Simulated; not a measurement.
# Debugging a calculation of WS2

Someone meant to compute WS2 with PBE, plane waves and PAW and wrote this input.

```yaml
crystal:
  lattice:
    - [3.1829541699, 0.0, 0.0]
    - [-1.591477085, 2.7565191702, 0.0]
    - [0.0, 0.0, 28.53221786]
  atoms:
    - { symbol: W, position: [0.6666666667, 0.3333333333, 0.65928643] }
    - { symbol: W, position: [0.3333333333, 0.6666666667, 0.88553378] }
    - { symbol: W, position: [0.3333333333, 0.6666666667, 0.43436168] }
    - { symbol: S, position: [0.6666666667, 0.3333333333, 0.94018573] }
    - { symbol: S, position: [0.6666666667, 0.3333333333, 0.48903042] }
    - { symbol: S, position: [0.3333333333, 0.6666666667, 0.71395221] }
    - { symbol: S, position: [0.6666666667, 0.3333333333, 0.83084828] }
    - { symbol: S, position: [0.6666666667, 0.3333333333, 0.37971025] }
    - { symbol: S, position: [0.3333333333, 0.6666666667, 0.60462521] }
basis:
  ecutwfc: 420
kpoints:
  mp_grid: { grid: [12, 12, 1] }
hamiltonian:
  xc: pbe
scf:
  occupations: { method: gaussian, width: 0.02 }
output:
  forces: true
  stress: true
  eigenvalues: true
  force: true
```

Command:

```bash
dft run input.yaml --threads 2 --pin off --max-ram 5120MiB --backend cpu --events-out ev --progress --plain --runs-dir out
```

The program printed:

```text
Error: YAML parse error: error: line 28 column 3: unknown field `force`, expected one of write_density, write_potential, write_potential_components, volumetric_format, write_bands, fatbands, populations, hubbard, elf, band_densities, bader, dos, optics, efg, charged_corrections, wannier …
  --> <input>:28:3
   |
26 |   stress: true
27 |   eigenvalues: true
28 |   force: true
   |   ^ unknown field `force`, expected one of write_density, write_potential, write_potential_components, volumetric_format, write_bands, fatbands, populations, hubbard, elf, band_densities, bader, dos, optics, efg, charged_corrections, wannier, polarization, topological_invariants, transmission …
29 | checkpoint: { write: ck, compress: false, write_wavefunctions: fals…
   |
```

**Question.** What is wrong, and how is it cured?

**Answer.** The fault is a key that the program doesn't know. The parser takes only the keys that it knows. The cure is the key removed, its setting being given under the right name.

The change to the input:

```diff
 output:
-  force: true
```

The mended run converges, with a pressure of 1.24 GPa, a gap on the mesh of 1.34 eV.

The mended run took 25 s on 2 threads of Intel(R) Xeon(R) Processor @ 2.50GHz (Skylake/Cascade Lake), with other jobs on the host, peak memory 0.58 GiB.

This form isn't the usual stable structure of the compound.